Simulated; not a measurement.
**Density of states of ScCuS$_{2}$**

```xyz
4
Lattice="3.7333 0.0000 0.0000 -1.8666 3.2331 0.0000 0.0000 0.0000 6.0980" Properties=species:S:1:pos:R:3 pbc="T T T"
Sc    0.0000    0.0000    0.0000
Cu    0.0000    2.1554    2.5160
S     0.0000    2.1554    4.7320
S     1.8666    1.0777    1.5501
```

The cell is COD entry 1527295, as deposited and not checked against the literature; nothing was relaxed.

The calculation used an electronic-structure code, DFT, PBE, all-electron LAPW, scalar-relativistic.

Numerical set-up: a Γ-centred 10×10×6 k mesh, Fermi–Dirac smearing of 0.05 eV, basis error target 1 meV/atom, no spin polarisation.

States per eV and cell, averaged over 0.6 eV, from -6.4 to 2.4 eV, with energies (bin centres) from the valence-band top; empty bins are left out. The partial columns, the largest 3 alone, are projections on Löwdin-orthogonalised atomic shells (those that the program's projection atoms carry: the occupied ones and, for some elements, an empty d or f shell; other empty shells have no column), summed over atoms of an element. Weights on diffuse s and p shells depend on that basis and aren't pure angular character.

| E (eV) | total | S 3p | Cu 3d | Sc 3d |
| --- | --- | --- | --- | --- |
| -6.2 | 0.68 | 0.47 | 0.03 | 0.05 |
| -5.6 | 2.20 | 1.49 | 0.13 | 0.16 |
| -5.0 | 1.23 | 0.84 | 0.17 | 0.08 |
| -4.4 | 4.96 | 3.40 | 0.95 | 0.34 |
| -3.8 | 4.83 | 2.96 | 1.34 | 0.42 |
| -3.2 | 2.90 | 1.73 | 0.87 | 0.21 |
| -2.6 | 3.20 | 1.63 | 1.21 | 0.30 |
| -2.0 | 7.46 | 0.93 | 5.90 | 0.47 |
| -1.4 | 4.34 | 0.93 | 2.94 | 0.25 |
| -0.8 | 4.31 | 1.47 | 2.40 | 0.28 |
| -0.2 | 0.56 | 0.27 | 0.24 | 0.03 |
| 1.0 | 0.93 | 0.08 | 0.05 | 0.71 |
| 1.6 | 3.14 | 0.24 | 0.09 | 2.57 |
| 2.2 | 4.21 | 0.32 | 0.06 | 3.56 |

Problem. Which of the resolved shells contributes most in the top eV of the valence band?

Solution. Cu 3d, with 54 % of all states there; S 3p follows with 36 %.

Problem. Where is the centre of the filled Cu 3d states between -14 eV and the top of the filled states?

Solution. -2.21 eV from the valence-band top.

Cost: the run behind this (4 atoms in its input) took 2.4 min on one thread (processor not recorded). The program was a development build.
